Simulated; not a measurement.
**Levels of theory for K2Te (Fm-3m)**

All numbers come from an electronic-structure code. Calculated for a static, non-magnetic cell.

Structure: K2Te (started from an entry of an open crystallographic database), at its r2SCAN minimum. It is cubic, Fm-3m (No. 225); conventional cell a = 8.182 Å, 45.64 Å³ an atom. Around K lie 4 Te at 3.54 Å; around Te lie 8 K at 3.54 Å.

```cif
data_structure
_symmetry_space_group_name_H-M 'Fm-3m'
_symmetry_Int_Tables_number 225
_cell_length_a 8.1817
_cell_length_b 8.1817
_cell_length_c 8.1817
_cell_angle_alpha 90.000
_cell_angle_beta 90.000
_cell_angle_gamma 90.000
_cell_volume 547.69
loop_
_atom_site_label
_atom_site_type_symbol
_atom_site_symmetry_multiplicity
_atom_site_Wyckoff_symbol
_atom_site_fract_x
_atom_site_fract_y
_atom_site_fract_z
_atom_site_occupancy
K1 K 8 c 0.25000 0.75000 0.75000 1
Te1 Te 4 a 0.00000 0.00000 0.00000 1
```

Relaxed lattice by functional, symmetry kept:
```json
{"functional": "PBE", "k mesh": "6×6×6", "a (Å)": "8.230", "volume (Å³/atom)": "46.45"}
{"functional": "r2SCAN", "k mesh": "6×6×6", "a (Å)": "8.182", "volume (Å³/atom)": "45.64"}
{"functional": "PBEsol", "k mesh": "6×6×6", "a (Å)": "8.085", "volume (Å³/atom)": "44.04"}
{"functional": "LDA", "k mesh": "6×6×6", "a (Å)": "7.931", "volume (Å³/atom)": "41.57"}
{"functional": "HSE06", "k mesh": "4×4×4", "a (Å)": "8.187", "volume (Å³/atom)": "45.73"}
```

Band edges at fixed r2SCAN geometry:

| level | k mesh | gap (eV) | kind | edges | least direct gap (eV) | rough cost |
| --- | --- | --- | --- | --- | --- | --- |
| LDA | 6×6×6 | 1.94 | indirect | L → Γ | 1.99 | 2.3 core-seconds |
| PBE | 6×6×6 | 2.18 | indirect | L → Γ | 2.23 | 5 core-seconds |
| PBE+SOC | 6×6×6 | 1.97 | indirect | L → Γ | 2.03 | 18 core-seconds |
| r2SCAN | 6×6×6 | 2.59 | indirect | L → Γ | 2.64 | 6 core-seconds |
| HSE06 | 4×4×4 | 2.94 | indirect | L → Γ | 2.98 | 100 core-seconds |
| HSE06+SOC | 4×4×4 | 2.71 | indirect | L → Γ | 2.76 | 13 core-minutes |
| DDH-PBE0 | 4×4×4 | 3.82 | indirect | L → Γ | 3.86 | 120 core-seconds |
| PBE0 | 4×4×4 | 3.60 | indirect | L → Γ | 3.64 | 90 core-seconds |
| Hartree-Fock | 4×4×4 | 7.99 | indirect | K–Γ (0.33) → Γ | 8.02 | 110 core-seconds |
| G0W0@PBE (408 empty bands, 120 eV, 4×4×4) | 4×4×4 | 3.57 | – | L → Γ (mesh) | – | 3 core-minutes |
| G0W0@PBE (1014 empty bands, 220 eV, 4×4×4) | 4×4×4 | 3.62 | – | L → Γ (mesh) | – | 40 core-minutes |

PBE: smearing of 0.02 eV; the others have fixed occupations.
Wave cutoffs: 420 eV, 500 eV (r2SCAN). Set aside, since their points miss a band edge that the other levels read or their mesh is too coarse: LC-ωPBE.
The G0W0 gap is PBE's gap over the path plus the quasiparticle shift read on the mesh. G0W0 values are finite-basis, finite-mesh values.
Costs come from shared machines and give only the order; PBE's includes the band path. The runs had 2 threads of Intel(R) Xeon(R) Platinum 8488C (Sapphire Rapids) (shared host).

With HSE06 the valence top lies at L and the conduction bottom at Γ, 2.94 eV higher; the smallest vertical gap, at Γ, is 2.98 eV. Spin-orbit coupling changes the PBE gap by -0.21 eV, to 1.97 eV; at Γ the threefold valence level splits into a fourfold and a twofold level 0.64 eV apart, the fourfold one on top. Spin-orbit coupling changes the HSE06 gap by -0.23 eV, to 2.71 eV; at Γ the threefold valence level splits into a fourfold and a twofold level 0.71 eV apart, the fourfold one on top.

Taking G0W0@PBE (1014 empty bands, 220 eV, 4×4×4), 3.62 eV, as the yardstick (a computed one, not at the basis limit), PBE0 comes nearest, -0.02 eV off, at about 15 times r2SCAN's cost; G0W0 itself took about 300 times r2SCAN's cost. The others: DDH-PBE0 +0.20, HSE06 -0.68, r2SCAN -1.03, PBE -1.44, LDA -1.68, Hartree-Fock +4.37 eV. The yardstick's own error is a tenth of an eV or more. r2SCAN covers 54 % of the step from PBE to HSE06, while HSE06 needs about 16 times r2SCAN's cost (on a coarser mesh). For gaps to 0.1 eV, spin-orbit coupling (up to 0.23 eV here) has to be included. Direct and least gap lie within 0.04 eV at some levels, so the kind of gap isn't settled.

r2SCAN (ground state on 4×4×4): ε∞: 3.23 in all directions. Born charges, averaged over directions: K +0.95, Te -1.90 e. PBE (ground state on 4×4×4): ε∞: 3.48 in all directions. Born charges, averaged over directions: K +0.97, Te -1.93 e.

Only the levels marked +SOC include spin-orbit coupling.

The meshes of the hybrids are coarse, so their gaps aren't converged to the digits shown.
